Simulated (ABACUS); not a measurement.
# ThSb under changes of volume

One of the cells (32.155 Å³/atom); the others are scaled copies at fixed shape and fractional positions:

```
Th Sb
1.0
     0.00000    3.17992    3.17992
     3.17992    0.00000    3.17992
     3.17992    3.17992    0.00000
Th Sb
1 1
Direct
  0.00000 0.00000 0.00000
  0.50000 0.50000 0.50000
```

- Program: ABACUS 3.10.1
- Functional: PBE
- Potentials or basis: PseudoDojo NC SR 0.4.1 PBE standard, unnamed-code NC actinides
- Cutoff: 1102 eV
- Density cutoff: 4408 eV
- Basis: plane waves
- k mesh: 7 × 7 × 7
- Occupations: fermi-dirac, width 0.05 eV
- Spin: no spin polarisation

| volume (Å³/atom) | energy over the lowest point (meV/atom) | pressure (GPa) |
| --- | --- | --- |
| 30.264 | 37.02 | 6.1 |
| 30.894 | ? | ? |
| 31.525 | 5.09 | 2.1 |
| 32.155 | 0.00 | 0.4 |
| 32.786 | 1.21 | -1.1 |
| 33.416 | 8.08 | -2.4 |

Q: What does the run at 30.894 Å³/atom give?

A: Energy over the lowest point 17.17 meV/atom; pressure 4.0 GPa.

Worked out: A Birch-Murnaghan fit of order 3 (a polynomial in V^(-2/3)) to the other rows has its minimum at 32.34 Å³/atom with B0 = V·E''(V) = 80 GPa and B' = 4.4. It gives 17.18 meV/atom at 30.894 Å³/atom, against the run's 17.17, and -dE/dV = 4.0 GPa, against 4.0.

Energies are extrapolated to zero smearing.

Caveats: there are fewer bands than atomic start orbitals, so a level may be missed at k points of high symmetry.

Run times: 6 timed runs behind this (PBE equation of state; inputs of 2 atoms) needed 8.6 to 10 s of wall time each (median 9.1 s), on 4 MPI ranks of Intel Xeon 6975P-C (Granite Rapids). Launch command: `OMP_NUM_THREADS=1 mpirun -np 4 abacus > log`. The hosts were shared with other jobs, which can slow a run.
